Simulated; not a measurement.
# CsI (Pm-3m), two-dimensional strain map

Level of theory: DFT r2SCAN, scalar-relativistic, plane waves, PAW. Cutoff 500 eV, Γ-centred 6×6×6 k-points, Gaussian smearing of 0.05 eV. No spin polarisation. Energies are free energies at this smearing, counted from the undisturbed cell; pressure is positive in compression.

The undisturbed cell (as given, not relaxed at this level; it stands at 0.4 GPa):

```
CELL_PARAMETERS angstrom
4.56670 0.00000 0.00000
0.00000 4.56670 0.00000
0.00000 0.00000 4.56670
ATOMIC_POSITIONS crystal
Cs 0.00000 0.00000 0.00000
I 0.50000 0.50000 0.50000
```

The cell is strained by p along both x and y and by q along z, fractional coordinates fixed. Points are written (p, q).

p was sampled at -0.080, -0.040, 0.000, 0.040, 0.080 and q at -0.080, -0.040, 0.000, 0.040, 0.080.

Task: Where on the computed points is the energy highest, and how high?

Result: At (-0.080, -0.080): 193.0 meV/atom.

Task: Away from (0, 0), which computed point is lowest?

Result: (0.000, 0.040): 1.4 meV/atom.

The map, in meV/atom:

```
 p \ q  -0.080  -0.040  0.000  0.040  0.080
-0.080   193.0   135.0   97.7   78.1   73.7
-0.040    87.5    48.4   26.9   20.0   25.7
 0.000    37.9    11.2    0.0    1.4   13.4
 0.040    29.8    10.6    5.6   11.8   27.1
 0.080    52.2    37.0   35.0   43.3   59.8
```

Run times: 25 of the runs behind this (r2SCAN single point; inputs of 2 atoms) took 4.7 to 12 s of wall time each (median 10 s), on one thread of Arm Neoverse V1. Launch command: `dft run input.yaml --threads 1 --pin off --max-ram 2560MiB --backend cpu --events-out ev --progress --plain --runs-dir out`. The hosts were shared, so the times are rough. The program was a development build.
